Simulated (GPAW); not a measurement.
A run of GPAW 26.7.0:

run.py

```python
from ase.dft.bandgap import bandgap
from ase.io import read, write
from ase.units import GPa
from gpaw import GPAW, PW

atoms = read('Co2As.xyz')
atoms.set_initial_magnetic_moments([0.0, 2.0, 2.0])

calc = GPAW(mode=PW(600),
            xc='PBE',
            kpts={'size': (8, 8, 10), 'gamma': True},
            occupations={'name': 'methfessel-paxton', 'order': 0, 'width': 0.05},
            nbands=25,
            convergence={'density': 1e-05, 'energy': 1e-05},
            maxiter=150,
            txt='gpaw.txt')
atoms.calc = calc
energy = atoms.get_potential_energy()
forces = atoms.get_forces()
stress = atoms.get_stress()
calc.write('gs.gpw')
write('result.traj', atoms)
print(f'Energy: {energy:.6f} eV')
print('Forces (eV/A):')
print(forces.round(4))
print('Stress (GPa):', (stress / GPa).round(3))
print('Moments:', calc.get_magnetic_moments().round(3))
print('Fermi level:', round(calc.get_fermi_level(), 4), 'eV')
print(f'Gap: {bandgap(calc)[0]:.4f} eV, direct: {bandgap(calc, direct=True)[0]:.4f} eV')
```

Co2As.xyz

```xyz
3
Lattice="3.9156008045 0.0000000000 0.0000000000 -1.9578004022 3.3910097678 0.0000000000 0.0000000000 0.0000000000 2.7604960000" Properties=species:S:1:pos:R:3 pbc="T T T"
As     0.0000000000      0.0000000000      1.3802480000
Co    -0.0000000002      2.2606731786      1.3802480000
Co     1.9578004025      1.1303365892      0.0000000000
```

Potentials or basis: GPAW PAW data sets (gpaw-data 1.2.1), pw.

Command:

```console
$ OMP_NUM_THREADS=1 python run.py
```

Hardware: 1 thread of Arm Neoverse V2 (shared host).

**Question.** Estimate the wall time of this run.

**Answer.** It took 88 s on 1 thread of Arm Neoverse V2 (shared host), peak memory 0.22 GiB. Counts: scf iterations 18, plane waves 1265, bands 25, k points 60.
